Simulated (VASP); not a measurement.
Runs of VASP 6.6.1 on LuNiC2. It takes space group Amm2 (No. 38, orthorhombic). Conventional cell: a = 3.448 Å, b = 4.457 Å, c = 5.914 Å, α = 90.00°, β = 90.00°, γ = 90.00°. Lu (site symmetry mm2) is surrounded by 8 C at 2.56 to 2.60 Å and 6 Ni at 2.88 to 2.89 Å. Ni (site symmetry mm2) is surrounded by 4 C at 1.91 to 1.96 Å. Around C (site symmetry m) lie 1 C at 1.37 Å. The cell is a database's computed one.

| task | level | spin | cell | k mesh | cutoff (eV) | smearing | mesh quality | gap on the mesh (eV) | pressure (GPa) | moment (μB) | relaxed volume (Å³/atom) | largest force (eV/Å) |
| --- | --- | --- | --- | --- | --- | --- | --- | --- | --- | --- | --- | --- |
| relaxation of cell and atoms | revPBE | collinear, ferromagnetic start | relaxed | 6 × 6 × 6 | 600 | fermi-dirac 0.05 eV | not flagged | none | 0.0 | 0.00 | (c) | - |
| relaxation of cell and atoms | RPBE | collinear, ferromagnetic start | relaxed | 6 × 6 × 6 | 600 | fermi-dirac 0.05 eV | not flagged | none | 0.0 | 0.00 | 11.95 | - |
| single point | PBE | collinear, ferromagnetic start | as given | 8 × 8 × 8 | 520 | gaussian 0.011 eV | not flagged | none | 5.0 | 0.00 | - | 0.11 |
| band structure | PBEsol | collinear, ferromagnetic start, SOC | as given | 5 × 5 × 5 | 520 | fermi-dirac 0.05 eV | coarse | - | - | 0.00 | - | - |
| band structure | revPBE | collinear, ferromagnetic start | as given | 8 × 8 × 8 | 520 | fermi-dirac 0.05 eV | not flagged | - | 8.2 | 0.00 | - | (b) |
| band structure | RPBE | collinear, ferromagnetic start | as given | 8 × 8 × 8 | 520 | fermi-dirac 0.05 eV | not flagged | - | 9.4 | 0.00 | - | (a) |

Alike in all rows: potentials or basis VASP PAW PBE potentials, release 64 (Lu, Ni, C).

Problem. Estimate the missing entries.

Solution. (a) 0.19; (b) 0.17; (c) 11.88.

Caveats: some runs use coarse meshes; the PAW data sets were made with another functional, which shifts forces and pressure a little (some runs); spin-orbit coupling is left out, which moves the levels of the heavy elements (some runs).

A k mesh can miss the band edges, and rows without SOC leave out spin-orbit coupling on Lu.

A gap of «none» marks a metal or a gap under the smearing width.

Wall-clock times with 4 atoms in the input: PBE single point, 3 min; revPBE band structure, 5.9 min; RPBE band structure, 6.5 min; revPBE cell relaxation, 13 min; PBEsol band structure with spin-orbit coupling, 15 min; RPBE cell relaxation, 23 min. They ran on one MPI rank of Intel Xeon Platinum 8488C (Sapphire Rapids). Launch command of the longest: `mpirun -np 1 vasp_std > vasp.out`. This isn't a like-for-like benchmark. The hosts were shared with other jobs, which can slow a run.
